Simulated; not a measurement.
**SrHg in the CsCl-type structure**

Computed with an electronic-structure code (plane waves, PAW, 420 eV cutoff): PBEsol, scalar-relativistic, no spin polarisation, 8×8×8 k-mesh, Gaussian smearing of 0.05 eV. The datasets are the program's generated set soft_2.

```cif
data_structure
_symmetry_space_group_name_H-M 'P 1'
_symmetry_Int_Tables_number 1
_cell_length_a 3.9139
_cell_length_b 3.9139
_cell_length_c 3.9139
_cell_angle_alpha 90.000
_cell_angle_beta 90.000
_cell_angle_gamma 90.000
_cell_volume 59.95
loop_
_atom_site_label
_atom_site_type_symbol
_atom_site_fract_x
_atom_site_fract_y
_atom_site_fract_z
_atom_site_occupancy
Sr1 Sr 0.00000 0.00000 0.00000 1
Hg1 Hg 0.50000 0.50000 0.50000 1
```

The start was a prototype's sites filled with these elements; the Crystallography Open Database holds the compound in this structure.

The cell is relaxed to zero pressure at this level.

| Property | Result |
| --- | --- |
| Space group | Pm-3m (No. 221) |
| Volume | 29.98 Å³/atom |
| Band gap | zero (metallic) |
| Density of states at the Fermi level | 0.59 states/(eV·atom) |
| Formation energy from the elements (0 K, uncorrected) | -0.57 eV/atom |
| Bulk modulus (Birch–Murnaghan) | 35 GPa |
| Pressure derivative B0′ | 4.6 |

**What was measured.** A cell as deposited of cubic SrHg (space group Pm-3m), temperature not stated, from the Crystallography Open Database (1974), has a = 3.955 Å and 30.93 Å³/atom.

**Comparison.** The computed cell (3.914 Å, 29.98 Å³/atom) differs from the database's by −3.1 % in volume, about −1.0 % in length. That is a large miss for PBEsol, or the entry is off. Spin–orbit coupling, left out, also moves the volume of such heavy elements' compounds.

No spin–orbit coupling, a notable omission for heavy elements.

Time and hardware: 5 of the runs behind this (PBEsol single point; inputs of 2 atoms) needed 1.1 to 5.4 s of wall time each (median 1.2 s), on 4 threads (processor not recorded). The program was a development build.
